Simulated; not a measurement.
Single sheet of SnS$_{2}$:

```xyz
3
Lattice="3.6646 0.0000 0.0000 -1.8323 3.1736 0.0000 0.0000 0.0000 31.9158" Properties=species:S:1:pos:R:3 pbc="T T F"
S     0.0000    0.0000   14.4742
Sn    0.0000    2.1157   15.9584
S     1.8323    1.0579   17.4426
```

Theory: DFT PBE+D3(BJ), scalar-relativistic, plane waves, PAW. Plane waves to 420 eV, a k mesh through Γ of 12×12×1 on the computed 6-atom cell and Gaussian smearing (0.02 eV); no spin polarisation. No periodic images along c.

Two copies are stacked at this cell; shifts count in fractions of a and b, turns are about the origin, and heights relax. Binding counts from two free sheets, negative where bound; one atom of each layer keeps its place in the plane.

(1) What binding, spacing and gap does each stacking have?

Results:

(1)
```json
{"stacking": "Upper layer shifted by (0, 0)", "binding (meV/Å²)": "-19.1", "centre to centre (Å)": "5.83", "between outer atoms (Å)": "2.87", "gap (mesh and path)": "1.52 eV"}
{"stacking": "Upper layer shifted by (0.333, 0.667)", "binding (meV/Å²)": "-17.7", "centre to centre (Å)": "5.93", "between outer atoms (Å)": "2.97", "gap (mesh and path)": "1.34 eV"}
{"stacking": "Upper layer shifted by (0.667, 0.333)", "binding (meV/Å²)": "-11.7", "centre to centre (Å)": "6.61", "between outer atoms (Å)": "3.64", "gap (mesh and path)": "1.49 eV"}
{"stacking": "Upper layer shifted by (0.5, 0)", "binding (meV/Å²)": "-13.8", "centre to centre (Å)": "6.35", "between outer atoms (Å)": "3.38", "gap (mesh and path)": "1.44 eV"}
{"stacking": "Upper layer turned by 180 degrees and shifted by (0, 0)", "binding (meV/Å²)": "-18.9", "centre to centre (Å)": "5.84", "between outer atoms (Å)": "2.87", "gap (mesh and path)": "1.44 eV"}
{"stacking": "Upper layer turned by 180 degrees and shifted by (0.333, 0.667)", "binding (meV/Å²)": "-18.9", "centre to centre (Å)": "5.84", "between outer atoms (Å)": "2.87", "gap (mesh and path)": "1.44 eV"}
{"stacking": "Upper layer turned by 180 degrees and shifted by (0.667, 0.333)", "binding (meV/Å²)": "-11.5", "centre to centre (Å)": "6.63", "between outer atoms (Å)": "3.66", "gap (mesh and path)": "1.46 eV"}
{"stacking": "Upper layer turned by 180 degrees and shifted by (0.5, 0)", "binding (meV/Å²)": "-13.9", "centre to centre (Å)": "6.32", "between outer atoms (Å)": "3.35", "gap (mesh and path)": "1.45 eV"}
```

The reference crystal is a form of SnS2, which isn't its usual structure.

Wall times, where recorded: PBE+D3(BJ) cell relaxation (2 runs, 3 to 6 atoms), 38 to 44 s each on 2 to 4 threads; PBE+D3(BJ) relaxation (8 runs, 6 atoms), 1.9 to 4.2 min each on 2 threads. They ran on Arm Neoverse V1 or Arm Neoverse V2. Launch command of the longest: `dft run input.yaml --threads 2 --pin off --max-ram 5120MiB --backend cpu --events-out ev --progress --plain --runs-dir out`. This isn't a like-for-like benchmark. The hosts were shared, and the program was a development build.
